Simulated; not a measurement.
## Li$_{2}$CaGeO$_{4}$: where the heat goes in a short trajectory

All numbers below come from an electronic-structure code, DFT PBEsol, scalar-relativistic, plane waves, PAW. Settings: plane waves to 420 eV, k-mesh 2×2×2 (shifted by 0.5, 0.5, 0.5 steps), Fermi–Dirac smearing 0.16 eV. The mesh is coarse. No spin polarisation.

16 atoms start on the lattice sites below (V = 184.8 Å³, 1.06 times the source cell's; static pressure -5.85 GPa, largest force component 0.07 eV/Å) with velocities drawn for 1800 K; Nosé–Hoover thermostat aiming at the same temperature, at which the real crystal may have melted, fixed cell, 138 steps of 3 fs.

```xyz
16
Lattice="5.2418 0.0000 0.0000 0.0000 5.2418 0.0000 0.0000 0.0000 6.7243" Properties=species:S:1:pos:R:3 pbc="T T T"
Li    0.0000    2.6209    1.6811
Li    2.6209    0.0000    5.0433
Li    2.6209    0.0000    1.6811
Li    0.0000    2.6209    5.0433
Ca    0.0000    0.0000    3.3622
Ca    2.6209    2.6209    0.0000
Ge    0.0000    0.0000    0.0000
Ge    2.6209    2.6209    3.3622
O     1.0431    1.0431    1.0019
O     3.6640    3.6640    4.3641
O     3.6640    1.5778    2.3602
O     1.0431    4.1987    5.7224
O     1.5778    1.5778    4.3641
O     4.1987    4.1987    1.0019
O     1.5778    3.6640    2.3602
O     4.1987    1.0431    5.7224
```

```
t (fs) T (K) kinetic energy (meV/atom) potential energy over the first frame (meV/atom) P with the kinetic part (GPa)
   0.0   1800                      218.1                                               0.0                          -3.70
  27.0    796                       96.4                                             124.9                          -1.49
  54.0    647                       78.4                                             152.0                           3.02
  81.0    657                       79.6                                             167.2                           1.58
 108.0   1472                      178.3                                              96.5                          -1.85
 135.0   1163                      140.9                                             155.5                           0.93
 162.0    986                      119.4                                             190.9                           2.00
 189.0   1106                      134.0                                             191.1                           0.94
 216.0   1171                      141.9                                             203.5                           2.21
 243.0   1248                      151.3                                             217.1                           2.81
 270.0    889                      107.7                                             285.6                           1.02
 297.0   1953                      236.7                                             181.1                           1.50
 324.0   2126                      257.6                                             185.2                           1.24
 351.0   2384                      288.8                                             176.7                          -0.24
 378.0   1581                      191.6                                             290.1                           1.03
 405.0   1750                      212.0                                             284.1                           1.60
```

T counts 3N − 3 degrees of freedom. Means over every step of the second half, not only the rows shown: T = 1659 K, kinetic energy 201.0 meV/atom, potential energy 225.5 meV/atom, P = 1.62 GPa.

Does the potential energy follow equipartition for harmonic vibrations?

In a harmonic crystal each vibration holds as much potential as kinetic energy on average, here 201.0 meV/atom. The run has 225.5, a ratio of 1.12. That is near one, as for a crystal vibrating about its sites. The time step adds a little: a Verlet scheme lowers a mode's mean kinetic energy against its potential energy by the factor 1 − (ωΔt)²/4. So short a run gives a rough mean.

Split the rise of pressure into the kinetic part and the rest. Can a thermal Grüneisen parameter be estimated?

The program counts the kinetic part as N k_B T/V = 1.98 GPa. The pressure lies 7.47 GPa over the static one in all, so the forces add 5.49 GPa. For a harmonic mode with ω ∝ V^(−γ) and an amplitude that scales with the cell, the forces add (2γ − 2/3)U/V, which needs no equipartition; when U equals the kinetic energy K, this and the kinetic part 2K/(3V) sum to the Mie–Grüneisen γE_th/V. With U = N × 225.5 meV, γ = 1/3 + V ΔP_forces/(2U) = 1.21, for harmonic vibrations a mean over the modes weighted by their potential energy, for uniform scaling of the cell (in a layered or otherwise anisotropic crystal this differs from γ under hydrostatic pressure). Most solids fall between 1 and 3, and tetrahedral, framework and layered ones often lower; anharmonic motion and pressure swings in a cell of 16 atoms make this value uncertain by tenths or more.

Wall time of the runs with 16 atoms in the input: PBEsol single point, 0.86 s; PBEsol dynamics run, 90 s. They ran on 4 threads (processor not recorded). Launch command: `dft run input.yaml --threads 4 --pin off --max-ram 5120MiB --backend cpu --events-out ev --progress --plain --runs-dir out`. This isn't a like-for-like benchmark. The program was a development build.
